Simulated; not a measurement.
The system is Ba2IrO4.

```xyz
7
Lattice="-2.0165 2.0165 6.7184 2.0165 -2.0165 6.7184 2.0165 2.0165 -6.7184" Properties=species:S:1:pos:R:3 pbc="T T T"
Ir    0.0000    0.0000    0.0000
Ba    0.0000    0.0000    8.6680
Ba    0.0000    0.0000    4.7688
O     2.0165    0.0000    0.0000
O     0.0000    0.0000   11.3647
O     0.0000    0.0000    2.0720
O     0.0000    2.0165    0.0000
```

The cell is a database's computed one.

```yaml
Program: an electronic-structure code
Task: relaxation of cell and atoms
Functional: PBEsol
Potentials_or_basis: built-in PAW
Cutoff: "420 eV (not typed: the program's choice for these potentials)"
k_mesh: 9 × 9 × 9
Occupations: fermi-dirac, width 0.05 eV
Spin: no spin polarisation
```

At the start: volume 15.61 Å³/atom.

Question: How do energy, volume and symmetry change on relaxing?

Answer: It ends after 7 steps and the volume is 14.95 Å³/atom (-4.3 %); space group I4/mmm (No. 139, to 0.05 Å).

The path:
| step | energy change (eV) | largest force (eV/Å) | volume (Å³) |
| --- | --- | --- | --- |
| 1 | 0.0000 | 0.1560 | 109.28 |
| 2 | -0.0882 | 0.0210 | 105.22 |
| 3 | -0.0903 | 0.0133 | 104.76 |
| 4 | -0.0903 | 0.0053 | 104.78 |
| 5 | -0.0792 | 0.0048 | 104.78 |
| 6 | -0.0798 | 0.0023 | 104.63 |
| 7 | -0.0793 | 0.0023 | 104.63 |

Final structure:
```cif
data_structure
_symmetry_space_group_name_H-M 'P 1'
_symmetry_Int_Tables_number 1
_cell_length_a 7.1728
_cell_length_b 7.1728
_cell_length_c 7.1728
_cell_angle_alpha 147.765
_cell_angle_beta 147.765
_cell_angle_gamma 46.232
_cell_volume 104.63
loop_
_atom_site_label
_atom_site_type_symbol
_atom_site_fract_x
_atom_site_fract_y
_atom_site_fract_z
_atom_site_occupancy
Ir1 Ir 0.00000 0.00000 0.00000 1
Ba1 Ba 0.64534 0.64534 0.00000 1
Ba2 Ba 0.35466 0.35466 0.00000 1
O1 O 0.00000 0.50000 0.50000 1
O2 O 0.84473 0.84473 0.00000 1
O3 O 0.15527 0.15527 0.00000 1
O4 O 0.50000 0.00000 0.50000 1
```

Caveat: the plane-wave basis is chosen anew once the cell has moved, so the energies of steps on either side of that aren't comparable; the pressure holds a Pulay correction of +0.5 GPa for the finite cutoff; an odd number of electrons without spin polarisation forces a metal; a magnetic or distorted state may lie lower; the PAW data sets come from PBE, with cores solved anew for the run's functional, which leaves a small shift of forces and pressure.

Cost: the PBEsol cell relaxation behind this (7 atoms in its input) took 1.9 min on 4 threads of Arm Neoverse N1, with a peak memory of 0.62 GiB. Command: `dft run input.yaml --threads 4 --pin off --max-ram 11264MiB --backend cpu --events-out ev --progress --plain --runs-dir out`. The host was shared, so the time is rough. The program was a development build.
